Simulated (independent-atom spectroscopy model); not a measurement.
Simulated for a thin specimen: atoms × partial cross section (first Born approximation, Dirac-Hartree-Slater continuum), single scattering, no white lines or giant resonances. Listed are K, p, d and f edges from 35 to 3200 eV; where a pair is split by more than 0.35 of the window only the lower edge is given, and overlap of windows is ignored. Conditions: 300 keV beam, collection semi-angle 20 mrad, window 100 eV.

Q: Which composition gives this spectrum?

| edge (eV) | relative intensity |
| --- | --- |
| 75 | 100.0 |
| 532 | 4.5 |
| 933 | 6.2 |

In this model the signal per atom, relative to the largest, is 1.00 for the peak at 75, 0.0598 for the peak at 532.

A. CuO
B. Cu₂O
C. Cu₄O₃
D. Cu₂O₃

A: C. Assignments: 75 Cu M2,3, 532 O K, 933 Cu L2,3. Intensity over signal per atom gives Cu 100.0/1.00 ≈ 100, O 4.5/0.0598 ≈ 75, in the ratio 4 : 3.
